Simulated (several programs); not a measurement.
## What each method gives for TlCl (Pm-3m)

Measured values to be reproduced:
- volume: 28.36 Å³ an atom (from the lattice constants; cubic lattice constant; a printed reference work on ionic crystal lattice energies and lattice constants)

TlCl (started from an entry of an open crystallographic database), relaxed with r2SCAN+rVV10 in the unnamed code, was computed with several methods. Space group Pm-3m (No. 221), cubic; a = 3.794 Å in the conventional setting, 27.30 Å³ an atom. Tl is surrounded by 8 Cl at 3.29 Å; Cl is surrounded by 8 Tl at 3.29 Å. Calculated for a static, non-magnetic cell.

```cif
data_structure
_symmetry_space_group_name_H-M 'Pm-3m'
_symmetry_Int_Tables_number 221
_cell_length_a 3.7936
_cell_length_b 3.7936
_cell_length_c 3.7936
_cell_angle_alpha 90.000
_cell_angle_beta 90.000
_cell_angle_gamma 90.000
_cell_volume 54.60
loop_
_atom_site_label
_atom_site_type_symbol
_atom_site_symmetry_multiplicity
_atom_site_Wyckoff_symbol
_atom_site_fract_x
_atom_site_fract_y
_atom_site_fract_z
_atom_site_occupancy
Tl1 Tl 1 a 0.00000 0.00000 0.00000 1
Cl1 Cl 1 b 0.50000 0.50000 0.50000 1
```

Gaps and times are for a single point on this cell; volume and bulk modulus come from each method's own relaxation or energy curve at fixed shape. Times are rough, from shared hosts (Arm Neoverse V1; NVIDIA H100 80GB HBM3), and each method has its own mesh and cell size. A star marks a curve whose lowest point is an end point. PM7 (MOPAC), GFN1-xTB (tblite), GFN2-xTB (tblite) treat a cluster of cells at its zone centre, which samples few k points: where these miss a band edge, the gap comes out too large for that reason alone. Gaps from k meshes are read at a limited set of points (mesh, symmetry points, PBE's band edges), so each method's own least gap may be somewhat smaller. xTB and the PM methods were fitted mostly to molecules, and can miss a solid's gap by electronvolts. Minimal bases can be far off for gaps. Times of the plane-wave ladder aren't listed, since it ran on unlike processors and cards. GLLB-SC's gap includes the derivative discontinuity. G0W0 is at finite bands, cutoff and mesh. d marks a direct gap, i an indirect one (no mark: not told apart), a dash a value that wasn't computed or didn't pass its checks.

```tsv
method	kind	gap (eV)	own volume (Å³/atom)	bulk modulus (GPa)	atoms computed	processor time
PBE-D3(BJ)	semilocal	–	30.07	–	2	–
r2SCAN+rVV10	semilocal	–	27.30	–	2	–
PBE-D4	semilocal	–	30.82	–	2	–
light PBE (260 eV and a coarse mesh)	light plane-wave	2.01 d	–	–	2	0.7 s
LDA	semilocal	1.78 d	–	–	2	–
PBE	semilocal	1.99 d	–	–	2	–
GFN1-xTB (tblite)	tight binding	6.04	–	–	cluster	–
GFN2-xTB (tblite)	tight binding	6.92	–	–	cluster	–
r2SCAN	semilocal	2.42 d	–	–	2	–
PBE+SOC	semilocal	1.46 i	–	–	2	–
PBE/single zeta (GPAW)	small basis	1.89 d	–	–	2	–
PBE/SZV (CP2K)	small basis	1.78 d	–	–	2	–
GLLB-SC (GPAW)	model potential	3.72	–	–	2	–
PM7 (MOPAC)	semi-empirical	9.33	–	–	cluster	–
PBE/DZVP (CP2K)	small basis	1.94 d	29.83*	23*	2	–
LC-ωPBE	hybrid	7.13 d	–	–	2	–
G0W0@r2SCAN (180 eV screening cutoff)	many-body	3.44	–	–	2	–
HSE06	hybrid	2.74 d	–	–	2	–
PBE0	hybrid	3.39 d	–	–	2	–
G0W0@PBE (260 eV screening cutoff)	many-body	3.19	–	–	2	–
r2SCANh	hybrid	2.92 d	–	–	2	–
DDH-PBE0	hybrid	3.00 d	–	–	2	–
G0W0@PBE0 (180 eV screening cutoff)	many-body	3.77	–	–	2	–
G0W0@LDA (140 eV screening cutoff)	many-body	3.00	–	–	2	–
G0W0@HSE06 (180 eV screening cutoff)	many-body	3.57	–	–	2	–
HSE06+SOC	hybrid	2.21 i	–	–	2	–
```

Against HSE06 (2.74 eV) and with closed or daggered gaps left aside, the nearest gap at the points sampled is that of r2SCANh (+0.18 eV) and the farthest that of PM7 (MOPAC) (+6.59 eV). HSE06 is only a yardstick of convenience, and nearness to it can be luck.

Runs without a result: PM6 (MOPAC) (single point).

Comparison with experiment:
- Volume, measured 28.36 Å³ an atom: PBE-D3(BJ) +6.0 %, r2SCAN+rVV10 -3.7 %, PBE-D4 +8.7 %.
The calculations are for a static lattice; samples hold vibrations, temperature and, in optical gaps, excitons. A measured value is shown where most reports agree with it, and only for the quantities listed.

Only the rows marked +SOC include spin-orbit coupling.
